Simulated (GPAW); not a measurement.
The system is SiC (Moissanite 3C).

```
Si C
1.0
     0.00000    2.17900    2.17900
     2.17900    0.00000    2.17900
     2.17900    2.17900    0.00000
Si C
1 1
Direct
  0.00000 0.00000 0.00000
  0.25000 0.25000 0.25000
```

Base run:

```yaml
Program: GPAW 26.7.0
Functional: vdW-DF
Potentials_or_basis: GPAW PAW data sets (gpaw-data 1.2.1)
Cutoff: 800 eV
Basis: pw
k_mesh: 10 × 10 × 10
Occupations: fermi-dirac, width 0.05 eV
Spin: no spin polarisation
```

Its results: band gap on the k mesh 1.64 eV, indirect (least direct gap 4.78 eV).

Task: The run is repeated on the same cell with these changes: functional from vdW-DF to mBEEF. What comes out?

Result: Band gap on the k mesh 1.81 eV, indirect (least direct gap 5.12 eV).

Cost: of two timed runs behind this (inputs of 2 atoms), the shorter needed 94 s of wall time and the longer 2.4 min, on one thread of AMD EPYC 7B13 (Zen 3) or Arm Neoverse V1. The hosts were shared with other jobs.
